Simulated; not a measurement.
TiAu:

```
CELL_PARAMETERS angstrom
4.61507 0.00000 0.00000
0.00000 2.95519 0.00000
0.00000 0.00000 4.94751
ATOMIC_POSITIONS crystal
Au 0.75000 0.50000 0.67589
Au 0.25000 0.50000 0.32411
Ti 0.75000 0.00000 0.17981
Ti 0.25000 0.00000 0.82019
```

The cell is a database's computed one.

* Program: an electronic-structure code
* Task: relaxation of cell and atoms
* Functional: PBEsol
* Potentials or basis: built-in PAW
* Cutoff: 420 eV (not typed: the program's choice for these potentials)
* k mesh: 6 × 9 × 6
* Occupations: fermi-dirac, width 0.05 eV
* Spin: no spin polarisation

At the start: volume 16.87 Å³/atom.

Where does the relaxation end?

It ends after 5 steps and the volume is 16.23 Å³/atom (-3.8 %); space group Pmma (No. 51, to 0.05 Å).

Step by step:
| step | energy change (eV) | largest force (eV/Å) | volume (Å³) |
| --- | --- | --- | --- |
| 1 | 0.0000 | 0.3295 | 67.48 |
| 2 | -0.0753 | 0.0325 | 65.29 |
| 3 | -0.0775 | 0.0068 | 64.81 |
| 4 | -0.0777 | 0.0059 | 64.92 |
| 5 | -0.0772 | 0.0060 | 64.92 |

Final structure:
```
Au Ti
1.0
     4.61704    0.00000    0.00000
     0.00000    2.85972    0.00000
     0.00000    0.00000    4.91705
Au Ti
2 2
Direct
  0.75000 0.50000 0.68039
  0.25000 0.50000 0.31961
  0.75000 0.00000 0.18701
  0.25000 0.00000 0.81299
```

Caveat: the plane-wave basis is chosen anew once the cell has moved, so the energies of steps on either side of that aren't comparable; the PAW data sets come from PBE, with cores solved anew for the run's functional, which leaves a small shift of forces and pressure.

The PBEsol cell relaxation behind this (4 atoms in its input) took 28 s of wall time on 2 threads of Intel Xeon Platinum 8259CL (Skylake/Cascade Lake), with a peak memory of 0.53 GiB. The command was `dft run input.yaml --threads 2 --pin off --max-ram 5632MiB --backend cpu --events-out ev --progress --plain --runs-dir out`. The host was shared, so the time is rough. The program was a development build.
